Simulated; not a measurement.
**Y on a Ga site in GaN**

Method: DFT PBE, scalar-relativistic, plane waves, PAW. Settings: 420 eV cutoff, 3×3×3 k-mesh, Gaussian smearing of 0.01 eV, collinear spin in charge +1, -1 alone.

Host crystal, relaxed:

```
Ga N
1.0
     0.00000    2.27424    2.27424
     2.27424    0.00000    2.27424
     2.27424    2.27424    0.00000
Ga N
1 1
Direct
  0.00000 0.00000 0.00000
  0.75000 0.75000 0.75000
```

Supercell of 16 atoms, rows in host cell vectors: 0 -2 2; 0 0 2; -2 0 2. Atoms relax at the host's cell, keeping the symmetry that the supercell leaves at the site. The cell is small, so energies carry finite-size errors of tenths of an eV. The host's Kohn–Sham gap is 1.54 eV. Atoms are taken from and returned to the elements' standard states. Charged cells are corrected for image charges with the computed static dielectric tensor (mean 11.0) and aligned with the host's potential at far atoms (alignment terms reach 0.82 eV; the program doubts the alignment in some charges, where it is up to 0.82 eV). No band-filling term is added, and the Fermi level counts from the host's valence band top.

Defect: Y on a Ga site at (0.000, 0.000, 0.000) of the host cell.

What is the formation energy of the neutral defect?

-0.11 eV.

Does the neutral defect carry a moment, and how do its surroundings relax?

The neutral run had no spin polarisation, so a moment wasn't tested. The nearest neighbours before are 4 N at 1.97 Å; after relaxation the atoms near the site are 4 N at 2.12 Å; the largest move is 0.15 Å.

Charges +1, 0, -1 were computed. Which is stable where in the gap?

Among the charges computed the stable one is 0 at the valence band top and stays so across the gap. In charge +1, -1 the extra carrier would gain by moving to a band edge of the host, so it isn't bound in the gap. In charge +1, -1 the cell has partly filled bands: a level of the defect may be part filled, the carrier may sit in the host's bands, or levels may cross between the k points, so transitions that involve it are doubtful. Without the alignment that the program doubts, the level (+1/0) would lie at 0.30 eV, inside the gap, so these runs don't decide whether the defect changes charge there. Levels between neighbouring charges: (+1/0) -0.34 eV, (0/-1) 3.35 eV.

Cost: 4 runs of about 3.2 core-minutes in all, on Arm Neoverse V1 (shared hosts).